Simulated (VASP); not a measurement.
# Cu3Pt under changes of volume

One of the cells (11.982 Å³/atom); the others are scaled copies at fixed shape and fractional positions:

```
CELL_PARAMETERS angstrom
3.63244 0.00000 0.00000
0.00000 3.63244 0.00000
0.00000 0.00000 3.63244
ATOMIC_POSITIONS crystal
Pt 0.00000 0.00000 0.00000
Cu 0.50000 0.50000 0.00000
Cu 0.50000 0.00000 0.50000
Cu 0.00000 0.50000 0.50000
```

* Program: VASP 6.6.1
* Functional: LDA
* Potentials or basis: VASP PAW LDA potentials, release 64 (Pt, Cu)
* Cutoff: 520 eV
* k mesh: 6 × 6 × 6
* Occupations: fermi-dirac, width 0.05 eV
* Spin: no spin polarisation

```csv
volume (Å³/atom),energy over the lowest point (meV/atom),pressure (GPa)
11.503,14.23,9.8
11.743,3.45,4.6
11.982,0.00,0.0
12.222,3.08,-4.2
12.461,?,?
```

What does the run at 12.461 Å³/atom give?

Energy over the lowest point 11.91 meV/atom; pressure -7.8 GPa.

Worked out: A Birch-Murnaghan fit of order 2 (a polynomial in V^(-2/3)) to the other rows has its minimum at 11.99 Å³/atom with B0 = V·E''(V) = 219 GPa. It gives 12.10 meV/atom at 12.461 Å³/atom, against the run's 11.91, and -dE/dV = -7.9 GPa, against -7.8.

Energies are extrapolated to zero smearing.

Time and hardware: 5 timed runs behind this (LDA equation of state; inputs of 4 atoms) needed 10 to 15 s of wall time each (median 14 s), on 2 MPI ranks of Intel Xeon Platinum 8488C (Sapphire Rapids). Launch command: `mpirun -np 2 vasp_std > vasp.out`. The hosts were shared with other jobs.
